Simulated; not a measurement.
## Stress against strain in BaAlGeH

```
CELL_PARAMETERS angstrom
4.34484 0.00000 0.00000
-2.17242 3.76274 0.00000
0.00000 0.00000 5.21606
ATOMIC_POSITIONS crystal
Ba 0.00000 0.00000 0.00000
Al 0.66667 0.33333 0.53950
Ge 0.33333 0.66667 0.45510
H 0.66667 0.33333 0.87030
```

Atoms are numbered in the order listed.

Structure: COD 4302558, as refined from experiment and not relaxed.

Spin–orbit coupling is left out, though it moves levels of the heavy atoms by tenths of an eV or more.

Method: DFT, PBEsol, all-electron LAPW, scalar-relativistic.

The runs use a Γ-centred 8×8×6 k mesh, Fermi–Dirac smearing of 0.02 eV, basis error target 1 meV/atom, no spin polarisation.

The strain is applied along the Cartesian axes of the cell as listed (the other components stay zero). Fractional coordinates are held (clamped ions).

σ is the change of stress from the unstrained cell, whose pressure is -1.19 GPa (positive in compression); in σ tension is positive, so slopes are stress–strain coefficients at that pressure.

Only quantities that a quadratic follows smoothly over the whole series are listed; rougher ones are left out.

```csv
εxx = εyy,σzz (GPa),σxx (GPa)
-0.0200,-0.86,-3.22
-0.0100,-0.41,-1.53
0.0000,0.00,0.00
0.0200,0.69,2.60
```

(1) Fit the series and read off the stiffness at zero strain.

(2) One run, at εxx = εyy = 0.0100, is withheld. Predict its row.

Answers

(1) Least-squares fits y = p0 + p1 x + p2 x² to the rows give σzz (GPa): p1 = 38.8, p2 = -210; σxx (GPa): p1 = 145, p2 = -780. So C13 + C23 = 39 GPa and C11 + C12 = 145 GPa, for these axes.

(2) The fits give 0.37, 1.38; the run gave 0.36, 1.37.

Timing: 5 timed runs behind this (inputs of 4 atoms) took 37 to 49 s of wall time each (median 39 s), on one thread of Intel Xeon 6975P-C (Granite Rapids). Launch command: `dft run input.yaml --threads 1 --pin off --max-ram 4096MiB --backend cpu --events-out ev --progress --plain --runs-dir out`. The hosts were shared with other jobs. The program was a development build.
